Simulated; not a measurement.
The system is TiPd.

```
CELL_PARAMETERS angstrom
2.78078 0.00000 0.00000
0.00000 4.55759 0.00000
-0.25839 0.00000 4.88431
ATOMIC_POSITIONS crystal
Pd 0.51180 0.25000 0.18446
Pd 0.48820 0.75000 0.81554
Ti 0.95479 0.25000 0.70033
Ti 0.04521 0.75000 0.29967
```

The cell comes from a database or a generator and needn't be the stable form of this composition.

```yaml
Program: an electronic-structure code
Task: single point
Functional: PBEsol
Potentials_or_basis: all-electron LAPW, scalar-relativistic
Cutoff: 265 eV (chosen from the basis error)
Basis_error_allowed: 0.001 eV/atom
k_mesh: 10 × 6 × 6
Occupations: fermi-dirac, width 0.05 eV
Spin: no spin polarisation
```

On this cell: pressure -4.0 GPa; largest force 0.009 eV/Å; band gap on the k mesh none (metal or under the smearing width).

The same run follows on a disturbed copy (atoms moved at random, drawn with an rms of 0.05 Å):

```
CELL_PARAMETERS angstrom
2.78078 0.00000 0.00000
0.00000 4.55759 0.00000
-0.25839 0.00000 4.88431
ATOMIC_POSITIONS crystal
Pd 0.52381 0.25252 0.19568
Pd 0.49110 0.75815 0.81487
Ti 0.97518 0.25692 0.70020
Ti 0.03759 0.75332 0.28626
```

Question: What changes?

Answer: The energy (extrapolated to zero smearing) moves by +5.8 meV/atom; pressure -3.5 GPa; largest force 0.369 eV/Å; band gap on the k mesh none (metal or under the smearing width).

Forces in eV/Å, atoms in the order of the input:
```
Pd  -0.065  0.045 -0.361
Pd   0.027 -0.049 -0.091
Ti  -0.027  0.008  0.100
Ti   0.066 -0.004  0.352
```

Stress tensor (GPa, compression positive):
```
-3.48  0.02  0.82
 0.02 -3.21  0.07
 0.82  0.07 -3.84
```

Time and hardware: of two timed runs behind this (PBEsol single point; inputs of 4 atoms), the shorter took 64 s of wall time and the longer 3.2 min, on 2 threads of Arm Neoverse V2. Launch command: `dft run input.yaml --threads 2 --pin off --max-ram 8192MiB --backend cpu --events-out ev --progress --plain --runs-dir out`. The hosts were shared with other jobs. The program was a development build.
